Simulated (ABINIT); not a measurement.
Crystal: BaLiF3.

```
Ba F Li
1.0
     3.98858    0.00000    0.00000
     0.00000    3.98858    0.00000
     0.00000    0.00000    3.98858
Ba F Li
1 3 1
Direct
  0.00000 0.00000 0.00000
  0.50000 0.00000 0.50000
  0.50000 0.50000 0.00000
  0.00000 0.50000 0.50000
  0.50000 0.50000 0.50000
```

The cell comes from a database or a generator and needn't be the stable form of this composition.

| Property | Result |
| --- | --- |
| Program | ABINIT 10.8.3 (patched build) |
| Task | single point |
| Functional | PBE |
| Potentials or basis | JTH PAW PBE v2.0 |
| Cutoff | 626 eV |
| k mesh | 7 × 7 × 7 |
| Occupations | fermi-dirac, width 0.05 eV |
| Spin | no spin polarisation |

On this cell: pressure 3.1 GPa; largest force zero by symmetry; band gap on the k mesh 6.67 eV, direct.

The same run follows on a disturbed copy (atoms moved at random, drawn with an rms of 0.05 Å):

```xyz
5
Lattice="3.9886 0.0000 0.0000 0.0000 3.9886 0.0000 0.0000 0.0000 3.9886" Properties=species:S:1:pos:R:3 pbc="T T T"
Ba    0.0278   -0.0408   -0.0075
F     1.9888   -0.0028    1.9412
F     1.9889    2.0039    0.0386
F     0.0023    1.9501    2.0004
Li    1.9620    1.9764    1.9517
```

Task: What changes?

Result: The energy moves by +4.5 meV/atom; pressure 3.4 GPa; largest force 0.369 eV/Å; band gap on the k mesh 6.67 eV, direct.

Forces in eV/Å, atoms in the order of the input:
```
Ba  -0.136  0.084 -0.042
F    0.020 -0.097  0.203
F    0.022 -0.055 -0.365
F   -0.049  0.080  0.047
Li   0.142 -0.012  0.157
```

Stress tensor (GPa, compression positive):
```
 3.31 -0.07  0.04
-0.07  3.35  0.02
 0.04  0.02  3.53
```

Caveats: this set's barium file shifts pressures by 1.5 GPa and gaps by 0.1 eV against other sets; spin-orbit coupling is left out, which moves the levels of the heavy elements; an odd mesh through Γ misses points on the zone boundary, where band edges often lie.

Run times: of two timed runs behind this (PBE single point; inputs of 5 atoms), the shorter needed 17 s of wall time and the longer 2.2 min, on one thread of AMD EPYC 9R45 (Zen 5). Launch command: `abinit run.abi > log 2>&1`. The hosts were shared with other jobs, which can slow a run.
